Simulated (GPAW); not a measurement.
# EuGe2 (P-3m1) in GPAW: single point with PBE

Aim: the single point of EuGe2 with PBE.

Program: GPAW 26.7.0. These are calculated values, not measurements. Logs are shortened: lines on timing, memory, paths and dates and some standing lists are left out, and cuts for length are marked. The log counts tension as positive stress, the text compression.

### Step 1. Starting point

The structure is trigonal, space group P-3m1 (No. 164). Conventional cell: a = 4.358 Å, b = 4.358 Å, c = 4.291 Å, α = 90.00°, β = 90.00°, γ = 120.00°. Eu (site symmetry -3m) has 12 Ge at 3.26 to 3.35 Å as nearest neighbours. Ge (site symmetry 3m) is surrounded by 3 Ge at 2.52 Å.

The cell comes from a database or a generator and needn't be the stable form of this composition.

### Step 2. Single point, PBE, collinear spin, ferromagnetic start

Contents of run.py:

```python
from ase import Atoms
from ase.dft.bandgap import bandgap
from ase.io import write
from ase.units import GPa
from gpaw import GPAW, PW

atoms = Atoms(['Eu', 'Ge', 'Ge'],
              cell=[[4.3582518841, 0.0, 0.0],
                    [-2.179125942, 3.7743568477, 0.0],
                    [0.0, 0.0, 4.29062733]],
              scaled_positions=[[0.0, 0.0, 0.0],
                                [0.3333333333, 0.6666666667, 0.48426707],
                                [0.6666666667, 0.3333333333, 0.51573293]],
              pbc=True)
atoms.set_initial_magnetic_moments([8.5, 0.0, 0.0])

calc = GPAW(mode=PW(800),
            xc='PBE',
            kpts={'size': (7, 7, 6), 'gamma': True},
            occupations={'name': 'fermi-dirac', 'width': 0.05},
            nbands=27,
            convergence={'density': 1e-05, 'energy': 1e-05},
            maxiter=150,
            txt='gpaw.txt')
atoms.calc = calc
energy = atoms.get_potential_energy()
forces = atoms.get_forces()
stress = atoms.get_stress()
calc.write('gs.gpw')
write('result.traj', atoms)
print(f'Energy: {energy:.6f} eV')
print('Forces (eV/A):')
print(forces.round(4))
print('Stress (GPa):', (stress / GPa).round(3))
print('Moments:', calc.get_magnetic_moments().round(3))
print('Fermi level:', round(calc.get_fermi_level(), 4), 'eV')
print(f'Gap: {bandgap(calc)[0]:.4f} eV, direct: {bandgap(calc, direct=True)[0]:.4f} eV')
```

Potentials or basis: GPAW PAW data sets (gpaw-data 1.2.1), pw.

Launch:

```bash
$ OMP_NUM_THREADS=1 python run.py
```

gpaw.txt:

```text
__  _  _
 | _ |_)|_||  |
 |__||  | ||/\| - 26.7.0

Input parameters:
  mode=PW(ecut=800.0),
  convergence={'density': 1e-05, 'energy': 1e-05},
  kpts=MonkhorstPack(size=(7, 7, 6), gamma=True),
  maxiter=150,
  nbands=27,
  occupations=Occupations(name='fermi-dirac', width=0.05),
  xc=XC(name='PBE')

Diagonalizing LCAO Hamiltonian
Converting LCAO to pw mode

         Ge
             Ge

       Eu

Atoms  # Å, Bohr magnetons
|   | symbol |         x |        y |        z |    initial magnetic moments |
|---|--------|-----------|----------|----------|-----------------------------|
| 0 |     Eu |  0.000000 | 0.000000 | 0.000000 | ( 0.0000,  0.0000,  8.5000) |
| 1 |     Ge | -0.000000 | 2.516238 | 2.077810 | ( 0.0000,  0.0000,  0.0000) |
| 2 |     Ge |  2.179126 | 1.258119 | 2.212818 | ( 0.0000,  0.0000,  0.0000) |

Unit cell  # Å
| periodic |         x |        y |        z |  lengths |     angles |
|----------|-----------|----------|----------|----------|------------|
|      yes |  4.358252 | 0.000000 | 0.000000 | 4.358252 |  90.000000 |
|      yes | -2.179126 | 3.774357 | 0.000000 | 4.358252 |  90.000000 |
|      yes |  0.000000 | 0.000000 | 4.290627 | 4.290627 | 120.000000 |

Number of symmetries: 12
Symmetry operations  # r_c * U_cc + t_c -> r_c
|    | kind |            matrix            |
|----|------|------------------------------|
|  0 |  σ   |  1, 1, 0,  0,-1, 0,  0, 0, 1 |
|  1 |  S6  |  1, 1, 0, -1, 0, 0,  0, 0,-1 |
|  2 |  E   |  1, 0, 0,  0, 1, 0,  0, 0, 1 |
|  3 |  C2  |  1, 0, 0, -1,-1, 0,  0, 0,-1 |
|  4 |  C2  |  0, 1, 0,  1, 0, 0,  0, 0,-1 |
|  5 |  C3  |  0, 1, 0, -1,-1, 0,  0, 0, 1 |
|  6 |  S6  |  0,-1, 0,  1, 1, 0,  0, 0,-1 |
|  7 |  σ   |  0,-1, 0, -1, 0, 0,  0, 0, 1 |
|  8 |  σ   | -1, 0, 0,  1, 1, 0,  0, 0, 1 |
|  9 |  i   | -1, 0, 0,  0,-1, 0,  0, 0,-1 |
| 10 |  C3  | -1,-1, 0,  1, 0, 0,  0, 0, 1 |
| 11 |  C2  | -1,-1, 0,  0, 1, 0,  0, 0,-1 |

BZ-sampling:
  Number of BZ points: 294
  Number of IBZ points: 40

  Monkhorst-Pack size: [7, 7, 6]
  Monkhorst-Pack shift: [0.0, 0.0, 0.08333333333333333]

K-points  # in reciprocal-cell coordinates
|     |                                coordinates |     weight |
|-----|--------------------------------------------|------------|
|   0 | (  0.00000000,   0.00000000,   0.00000000) | 0.00340136 |
|   1 | (  0.00000000,   0.00000000,   0.16666667) | 0.00680272 |
|   2 | (  0.00000000,   0.00000000,   0.33333333) | 0.00680272 |
|   3 | (  0.00000000,   0.00000000,   0.50000000) | 0.00340136 |
|   4 | (  0.14285714,   0.00000000,  -0.33333333) | 0.02040816 |
|   5 | (  0.14285714,   0.00000000,  -0.16666667) | 0.02040816 |
|   6 | (  0.14285714,   0.00000000,   0.00000000) | 0.02040816 |
|   7 | (  0.14285714,   0.00000000,   0.16666667) | 0.02040816 |
|   8 | (  0.14285714,   0.00000000,   0.33333333) | 0.02040816 |
|   9 | (  0.14285714,   0.00000000,   0.50000000) | 0.02040816 |
| ... |                                            |            |
|  39 | (  0.42857143,   0.42857143,   0.50000000) | 0.02040816 |

Plane wave coefficients: 3644
Cutoff: 800.0 eV

Spin-components: 2 (collinear spins)
Bands:           27
Projectors:      18
Spin-degeneracy: 1
Datatype:        complex128

Parallelization:
  kpt:    1
  domain: 1
  band:   1

Density:
  Valence electrons: 25.0
  Components: 2
  Grid points: [30 30 28]
  Charge: 0.0  # |e|

Potential:
  Grid points: [30 30 28]

species:
  Eu:
    name:    Europium
    Z:       63.0
    valence: 17
    core:    46
    charge:  0.0  # [|e|]
    compensation charges:
      type: gauss
      rc: 0.35  # [Å]
      lmax: 2
    cutoffs:
      filter: 1.17  # [Å]
      core: 1.91  # [Å]
    projectors
    | kind |    occ | energy [eV] | rcut [Å] |
    |------|--------|-------------|----------|
    |   5s |  2.000 |     -44.666 |    1.164 |
    |   6s |  2.000 |      -3.623 |    1.164 |
    |   5p |  6.000 |     -23.775 |    1.164 |
    |   6p |  0.000 |      -1.197 |    1.164 |
    |   5d |  0.000 |      -1.557 |    1.164 |
    |   4f |  7.000 |      -2.712 |    1.164 |
    |    d |        |      25.654 |    1.164 |
    |    f |        |      24.500 |    1.164 |

    Using partial waves for Eu as LCAO basis

  Ge:
    name:    Germanium
    Z:       32.0
    valence: 4
    core:    28
    charge:  0.0  # [|e|]
    compensation charges:
      type: gauss
      rc: 0.32  # [Å]
      lmax: 2
    cutoffs:
      filter: 1.77  # [Å]
      core: 3.42  # [Å]
    projectors
    | kind |    occ | energy [eV] | rcut [Å] |
    |------|--------|-------------|----------|
    |   4s |  2.000 |     -11.726 |    1.005 |
    |   4p |  2.000 |      -3.896 |    1.005 |
    |    s |        |      15.485 |    1.005 |
    |    p |        |      23.315 |    1.005 |
    |    d |        |       0.000 |    1.005 |

    Using partial waves for Ge as LCAO basis

Reference energy: -409276.087317  # eV

eigensolver:
  PPCG
  Converge bands: occupied
  niter=2

density mixing:
  MSR1-Mixer
  Pratt-step length: 0.05
  Maximum mixing coefficient: 0.75
  Old densities: 10
  SVD Regularization: 0.005
  Good broyden scale: 1.0
  Trust region scale: 1.0
  Backstep threshold: 4.0
  History deletion threshold: 6.0
  Fourier metric: weight=20.0, sigma=0.015

occupation numbers:
  Fermi-Dirac:
    width: 0.0500  # eV

poisson solver:
  ecut: 6400.0  # eV

xc functional:
  name: PBE with 2 nearest neighbor stencil

convergence criteria:
- Maximum integral of absolute [dens]ity change: 1e-05 electrons / valence electron
- Maximum [total energy] change in last 3 cyles: 1e-05 eV / valence electron
- Maximum integral of absolute [eigenst]ate change: 4e-08 eV^2 / valence electron
maximum number of iterations: 150

SCF iterations
|iter     | |      energy | eigst |  dens |  magmom |
|---------|-|-------------|-------|-------|---------|
|iter:   1| |  -23.847616 | -0.48 |       |  +8.1795|
|iter:   2| |  -20.532357 | -0.93 | -0.44 |  +8.0004|
|iter:   3| |  -20.500612 | -2.99 | -1.07 |  +7.9672|
|iter:   4| |  -20.602030 | -2.28 | -1.12 |  +7.6978|
|iter:   5| |  -20.486306 | -2.38 | -1.01 |  +7.4411|
|iter:   6| |  -20.463376 | -2.57 | -1.29 |  +7.2350|
|iter:   7| |  -20.471201 | -3.01 | -1.73 |  +7.0945|
|iter:   8| |  -20.472140 | -4.78 | -1.89 |  +7.0223|
|iter:   9| |  -20.470856 | -4.25 | -2.06 |  +6.9570|
|iter:  10| |  -20.470883 | -5.35 | -2.74 |  +6.9346|
|iter:  11| |  -20.471019c| -5.85 | -2.93 |  +6.9222|
|iter:  12| |  -20.471071c| -6.23 | -3.36 |  +6.9171|
|iter:  13| |  -20.471065c| -7.50c| -3.83 |  +6.9157|
|iter:  14| |  -20.471065c| -7.84c| -4.31 |  +6.9152|
|iter:  15| |  -20.471066c| -7.75c| -4.72 |  +6.9150|
|iter:  16| |  -20.471066c| -8.64c| -5.43c|  +6.9150|

Converged in 16 steps
Energy contributions relative to reference atoms: (reference = -409276.087317)

Energy contributions:
  Kinetic:          23.982666
  Coulomb:         -20.558655
  Zero:              0.262357
  External:          0.000000
  Xc:              -24.148036
  Entropy:          -0.018794
  Spinorbit:         0.000000
  ----------------------------
  Free energy:     -20.480463
  Extrapolated:    -20.471066

dipole moment: (-12.129252, -21.008481, -23.882099)  # |e|*Ang

Total magnetic moment: (0.000000, 0.000000, 6.915039)

Local magnetic moments
|        x |        y |         z |
|----------|----------|-----------|
| 0.000000 | 0.000000 |  6.542426 |  # Eu   0
| 0.000000 | 0.000000 | -0.007732 |  # Ge   1
| 0.000000 | 0.000000 | -0.007732 |  # Ge   2

Fermi level: 8.145
Eigenvalues  # (at kpt = [0.000, 0.000, 0.000])
| band index |      eig [eV] | occ [0-1] |      eig [eV] | occ [0-1] |
|------------|---------------|-----------|---------------|-----------|
|          0 |       -33.112 |     1.000 |       -30.058 |     1.000 |
|        ... |               |           |               |           |
|          5 |         5.014 |     1.000 |         5.062 |     1.000 |
|          6 |         5.627 |     1.000 |         5.715 |     1.000 |
|          7 |         5.627 |     1.000 |         5.715 |     1.000 |
|          8 |         6.428 |     1.000 |         6.678 |     1.000 |
|          9 |         7.659 |     1.000 |         8.309 |     0.036 |
|         10 |         7.659 |     1.000 |        10.093 |     0.000 |
|         11 |         7.760 |     1.000 |        10.093 |     0.000 |
|         12 |         7.760 |     1.000 |        11.924 |     0.000 |
|         13 |         7.783 |     0.999 |        12.258 |     0.000 |
|         14 |         7.865 |     0.996 |        12.258 |     0.000 |
|         15 |         7.899 |     0.993 |        12.362 |     0.000 |
|         16 |         8.022 |     0.920 |        12.362 |     0.000 |
|         17 |        10.351 |     0.000 |        12.475 |     0.000 |
|         18 |        10.351 |     0.000 |        12.593 |     0.000 |
|         19 |        11.276 |     0.000 |        12.640 |     0.000 |
|         20 |        11.452 |     0.000 |        12.849 |     0.000 |
|        ... |               |           |               |           |
|         26 |        17.421 |     0.000 |        17.773 |     0.000 |

No gap
No difference between direct/indirect transitions

Forces  # eV/Ang
|        x |        y |        z |
|----------|----------|----------|
|  0.00000 |  0.00000 |  0.00000 |  # Eu   0
| -0.00000 |  0.00000 | -0.00342 |  # Ge   1
|  0.00000 | -0.00000 |  0.00342 |  # Ge   2

Stress tensor  # eV/Ang^3
|         x |         y |         z |
|-----------|-----------|-----------|
| -0.010151 |  0.000000 |  0.000000 |
|  0.000000 | -0.010151 | -0.000000 |
|  0.000000 | -0.000000 |  0.004268 |

# Writing to gs.gpw (mode='')
```

It took 4 min on 1 thread of Arm Neoverse V1, shared host; peak memory 0.37 GiB.

Results:

```
Free energy            : -20.4805 eV
Pressure               : 0.9 GPa
Largest force          : 0.003 eV/Å
Band gap on the k mesh : none (metal or under the smearing width)
Net moment             : 6.92 μB per cell
Site moments           : Eu +6.54; Ge -0.01 μB
```

Forces in eV/Å, atoms in the order of the input:
```
Eu   0.000  0.000  0.000
Ge   0.000  0.000 -0.003
Ge   0.000  0.000  0.003
```

Caveat: one-centre terms of the f shell are cut off; spin-orbit coupling is left out, which moves the levels of the heavy elements; without U or exact exchange the f levels are misplaced, which can close gaps and shift moments and volumes. The state reached can hang on the start; a lower one may exist.
